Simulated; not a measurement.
Input and command of a calculation (plane waves; scalar-relativistic PAW potentials unless the input names others):

```yaml
crystal:
  lattice:
    - [3.9026803649, 0.0, 0.0]
    - [0.0, 3.9026803649, 0.0]
    - [0.0, 0.0, 5.5956144925]
  atoms:
    - { symbol: Zn, position: [0.5, 0.0, 0.7246486334] }
    - { symbol: Zn, position: [0.0, 0.5, 0.2753513666] }
    - { symbol: Se, position: [0.0, 0.0, 0.5] }
    - { symbol: S, position: [0.5, 0.5, 0.0] }
basis:
  ecutwfc: 420
kpoints:
  mp_grid: { grid: [8, 8, 6] }
hamiltonian:
  xc: pbe
  hubbard: { sites: [{ species: S, l: f, u_eff: 4.0 }] }
scf:
  occupations: { method: gaussian, width: 0.02 }
  max_iter: 60
output:
  forces: true
  eigenvalues: true
  stress: true
```

```bash
dft run input.yaml --threads 1 --pin off --max-ram 1331MiB --backend cpu --events-out ev --progress --plain --runs-dir out
```

Task: Will this input run?

Result: The program refuses it, because of a U on a shell that isn't there (hamiltonian.hubbard: not typed → {"sites": [{"species": "S", "l": "f", "u_eff": 4.0}]}). Without that key it is accepted.

Abridged log:
```
Error: inconsistent input (hamiltonian.hubbard.sites[].l, hamiltonian.hubbard.sites[].shell): the file of S doesn't list 4f, and it can't be added: PBE doesn't bind the shell 4f of the free atom, whose level lies at +1.13 eV. Type an atom or ion with it (hamiltonian.pseudopotentials.projection_atoms), take another file or name another shell
```